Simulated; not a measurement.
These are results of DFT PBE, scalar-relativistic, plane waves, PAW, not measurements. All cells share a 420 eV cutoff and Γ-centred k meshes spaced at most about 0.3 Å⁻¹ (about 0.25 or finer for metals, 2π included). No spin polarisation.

All energies are static (0 K, no zero-point motion).

Compare these two cells of LiSi, each relaxed at this level.

A.

```
Li Si
1.0
     2.00217   -4.65647    0.00000
     2.00217    4.65647    0.00000
     0.00000    0.00000    3.70247
Li Si
2 2
Direct
  0.86111 0.13889 0.75000
  0.13889 0.86111 0.25000
  0.57593 0.42407 0.75000
  0.42407 0.57593 0.25000
```

B.

```
Li Si
1.0
    -4.67093    4.67093    2.87066
     4.67093   -4.67093    2.87066
     4.67093    4.67093   -2.87066
Li Si
8 8
Direct
  0.81489 0.76051 0.21620
  0.51051 0.79432 0.44562
  0.54432 0.59869 0.78380
  0.34869 0.06489 0.55438
  0.93511 0.48949 0.28380
  0.23949 0.45568 0.05438
  0.20568 0.65131 0.71620
  0.40131 0.18511 0.94562
  0.42287 0.33085 0.31330
  0.08085 0.26755 0.40798
  0.01755 0.10957 0.68670
  0.85957 0.67287 0.59202
  0.32713 0.91915 0.18670
  0.66915 0.98245 0.09202
  0.73245 0.14043 0.81330
  0.89043 0.57713 0.90798
```

Question: Which form is favoured at zero pressure, and by what margin per atom?

Answer: B is lower, by 79 meV/atom. A has the CrB type, space group Cmcm (No. 63), 17.3 Å³/atom and no gap on its mesh; B has space group I4_1/a (No. 88), 15.7 Å³/atom and no gap. Counting Si atoms around Li (those within 1.25 times the shortest such distance or 1.15 times the sum of covalent radii), A has Li 7 and B has Li 8. A holds Si–Si chains (shortest 2.33 Å); B holds Si–Si bonds in all directions (shortest 2.42 Å). The denser one is the lower, and pressure would at first widen the difference. Origin: A, invented; B, reached from a measured cell (COD). Checks on A: no imaginary mode on a 2×2×2 q mesh.
